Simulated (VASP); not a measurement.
Crystal: CrBr2.

```
Br Cr
1.0
     3.74467   -1.83106    0.00000
     3.74467    1.83106    0.00000
    -0.72685    0.00000    6.46595
Br Cr
2 1
Direct
  0.35423 0.35423 0.76677
  0.64577 0.64577 0.23323
  0.00000 0.00000 0.00000
```

The cell is a database's computed one.

* Program: VASP 6.6.1
* Task: relaxation of cell and atoms
* Functional: PW91
* Potentials or basis: VASP PAW PBE potentials, release 64 (Br, Cr_pv)
* Cutoff: 600 eV
* k mesh: 6 × 6 × 3
* Occupations: fermi-dirac, width 0.05 eV
* Spin: collinear spin, ferromagnetic start
* Starting moments: [0.0, 0.0, 3.0] μB

At the start: pressure -0.3 GPa; volume 29.56 Å³/atom.

Task: How do energy, volume and symmetry change on relaxing?

Result: Over 14 steps the energy falls by 5.1 meV/atom and the volume is 33.10 Å³/atom (+12.0 %); space group C2/m (No. 12, to 0.05 Å); moment 4.00 μB per cell.

The path:
```tsv
step	energy change (eV)	largest force (eV/Å)	pressure (GPa)	volume (Å³)
1	0.0000	0.1325	-0.25	88.67
2	-0.0014	0.0343	0.24	88.08
3	-0.0014	0.0475	0.17	88.17
4	-0.0022	0.0455	0.16	88.41
5	-0.0042	0.0399	0.14	89.14
6	-0.0075	0.0285	0.12	90.61
7	-0.0116	0.0103	0.12	93.56
8	-0.0128	0.0743	0.26	99.53
9	-0.0136	0.0164	-0.13	100.90
10	-0.0137	0.0039	-0.05	100.60
11	-0.0139	0.0046	-0.05	100.50
12	-0.0145	0.0089	-0.04	100.18
13	-0.0150	0.0173	-0.02	99.55
14	-0.0152	0.0021	-0.02	99.30
```

Final structure:
```
CELL_PARAMETERS angstrom
3.75297 -1.82560 0.00965
3.75297 1.82560 0.00965
-0.70975 0.00000 7.24510
ATOMIC_POSITIONS crystal
Br 0.35801 0.35801 0.79350
Br 0.64199 0.64199 0.20650
Cr 0.00000 0.00000 0.00000
```

Caveat: the PAW data sets were made with another functional, which shifts forces and pressure a little; this functional lacks dispersion, which binds the layers, so the pressure and a relaxed spacing across them are unreliable.

Timing: the PW91 cell relaxation behind this (3 atoms in its input) took 21 min of wall time on one MPI rank of Intel Xeon 6975P-C (Granite Rapids). The command was `mpirun -np 1 vasp_std > vasp.out`. The host was shared with other jobs.
